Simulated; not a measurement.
Task: the levels without and with spin-orbit coupling of GaP, space group P6_3mc, with the DFT code, driven from Python. Give the script and its output. Level of theory (first run): PBEsol, PAW, the default cutoff (420 eV here), 6×6×4 k-points, fixed occupations.

Input file `gap.cif`:
```cif
data_GaP
_cell_length_a 3.841719
_cell_length_b 3.841719
_cell_length_c 6.332933
_cell_angle_alpha 90.00000
_cell_angle_beta 90.00000
_cell_angle_gamma 120.00000
_symmetry_space_group_name_H-M 'P 1'
_symmetry_Int_Tables_number 1
loop_
_symmetry_equiv_pos_as_xyz
'x, y, z'
loop_
_atom_site_label
_atom_site_type_symbol
_atom_site_fract_x
_atom_site_fract_y
_atom_site_fract_z
Ga1 Ga    0.666667    0.333333    0.500054
Ga2 Ga    0.333333    0.666667    0.000054
P3 P    0.666667    0.333333    0.873946
P4 P    0.333333    0.666667    0.373946
```

The script, `run_soc.py`:
```python
"""What spin-orbit coupling does to the bands of GaP."""

import dft as az
from ase.io import read

atoms = read("gap.cif")
structure = az.Crystal.from_ase(atoms)

calculation = (
    structure.calculation()
    .functional("pbesol")
    .kpoints(6, 6, 4)
    .occupations("fixed")
    .band_table()
)
for label, variant in (("scalar-relativistic", calculation), ("spin-orbit", calculation.spin(soc=True))):
    report = variant.run(threads=1).report
    zero = report["band_edges_ev"][0] if report.get("band_edges_ev") else report["fermi_energy_ev"]
    near = [round(e - zero, 3) for e in report["eigenvalues_ev"][0] if abs(e - zero) < 4]
    print(label)
    print("  band edges (eV):", [round(e, 3) for e in report.get("band_edges_ev") or []] or "none reported")
    print("  levels at k =", report["kpoints_frac"][0], "within 4 eV of the zero:", near)
```

`python run_soc.py` gives:
```text
DeckWarning: the atoms were moved onto the symmetric positions of the space group found under crystal.symmetry.tolerance 1.0e-5 (fractional; no operation is sought that the atoms, as they stand in a [...]
DeckWarning: basis.ecutwfc = 420 eV, auto-derived from the records' recommended cutoffs: set by Ga (normal level)
scalar-relativistic
  band edges (eV): [7.102, 8.372]
  levels at k = [0.0, 0.0, 0.0] within 4 eV of the zero: [-1.257, -1.257, -0.187, -0.0, 0.0, 1.27, 1.758, 3.572, 3.572]
spin-orbit
  band edges (eV): [7.129, 8.372]
  levels at k = [0.0, 0.0, 0.0] within 4 eV of the zero: [-1.32, -1.32, -1.25, -1.25, -0.225, -0.225, -0.046, -0.046, -0.0, 0.0, 1.242, 1.242, 1.731, 1.731, 3.474, 3.474, 3.6, 3.6]
```
(Warnings from the package without file and line, shortened, repeats left out.)

Notes:
- The computed bands are complete only to about 2.9 eV above the Fermi level.
- This cell is a computed structure, which may not be the phase found in nature.
- Levels are Kohn-Sham eigenvalues on this mesh.
- With spin-orbit coupling each level holds one electron and, with inversion or at time-reversal points, comes in pairs; a window in energy can cut a split set.
- Hardware and time: 40 s on 1 thread of Arm Neoverse N1 (shared host), peak memory 0.65 GiB.
